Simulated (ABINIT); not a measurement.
Set up this calculation in ABINIT 10.8.3 (patched build), as the native input.

```yaml
Task: band structure
Functional: LDA
Potentials_or_basis: JTH PAW LDA v2.0
Cutoff: 626 eV
k_mesh: 4 × 4 × 4
Occupations: fermi-dirac, width 0.05 eV
Spin: no spin polarisation
Fine-grid_cutoff: 1224.51 eV
```

ZrO2:

```
Zr O
1.0
     5.42060    0.00000    0.00000
    -1.93807    5.06841    0.00000
    -1.70992   -2.48582    4.88659
Zr O
3 6
Direct
  0.50000 0.00000 0.00000
  0.68254 0.81711 0.49966
  0.31746 0.18289 0.50034
  0.32644 0.82661 0.23045
  0.87397 0.03165 0.28554
  0.46460 0.62533 0.71211
  0.12603 0.96835 0.71446
  0.53540 0.37467 0.28789
  0.67356 0.17339 0.76955
```

The cell comes from a database or a generator and needn't be the stable form of this composition.

These files were run (other wordings do the same):

run.abi

```
ndtset 2

pp_dirpath "./"
pseudos "Zr.LDA_PW-JTH.xml, O.LDA_PW-JTH.xml"

acell 10.2434498238 10.2542397127 10.8526630446
rprim
     1.0000000000     0.0000000000     0.0000000000
    -0.3571611102     0.9340427942     0.0000000000
    -0.2977402234    -0.4328440473     0.8508800092
ntypat 2
znucl 40 8
natom 9
typat 1 1 1 2 2 2 2 2 2
xred
     0.5000000000     0.0000000000     0.0000000000
     0.6825390900     0.8171148100     0.4996640800
     0.3174609100     0.1828851900     0.5003359200
     0.3264416600     0.8266123100     0.2304471500
     0.8739744400     0.0316541100     0.2855448000
     0.4645998700     0.6253270700     0.7121068200
     0.1260255600     0.9683458900     0.7144552000
     0.5354001300     0.3746729300     0.2878931800
     0.6735583400     0.1733876900     0.7695528500
chkprim 0
chksymtnons 0
tolsym 1.0e-6

ecut 23.0
pawecutdg 45.0

ixc 7

occopt 3
tsmear 0.05 eV

nstep 100

iomode 3
prtwf 0
prteig 0
prtebands 0
enunit 1
prtden1 1

kptopt1 1
ngkpt1 4 4 4
nshiftk1 1
shiftk1 0.0 0.0 0.0
nband1 44
tolvrs1 1.0e-9

iscf2 -2
getden2 1
nband2 50
nbdbuf2 4
tolwfr2 1.0e-11
kptopt2 -2
ndivsm2 8
prteig2 1
prtvol2 -3
kptbounds2
    -0.5000000000     0.0000000000     0.0000000000
     0.0000000000     0.0000000000     0.0000000000
     0.0000000000     0.0000000000     0.5000000000
```

Potentials or basis: JTH PAW LDA v2.0.

The run is started by

```sh
$ abinit run.abi > log 2>&1
```

Results of the run:

- Pressure: -6.6 GPa
- Largest force: 0.442 eV/Å
- Band gap on the k mesh: 3.96 eV, indirect (least direct gap 4.35 eV)
- Band gap along the path: 4.41 eV, direct
- Valence electrons inside the program's atomic spheres: Zr 8.95, 8.98; O 4.57, 4.58

Run time: 7.8 min on 1 thread of Intel(R) Xeon(R) 6975P-C (Granite Rapids), with other jobs on the host, peak memory 0.31 GiB.
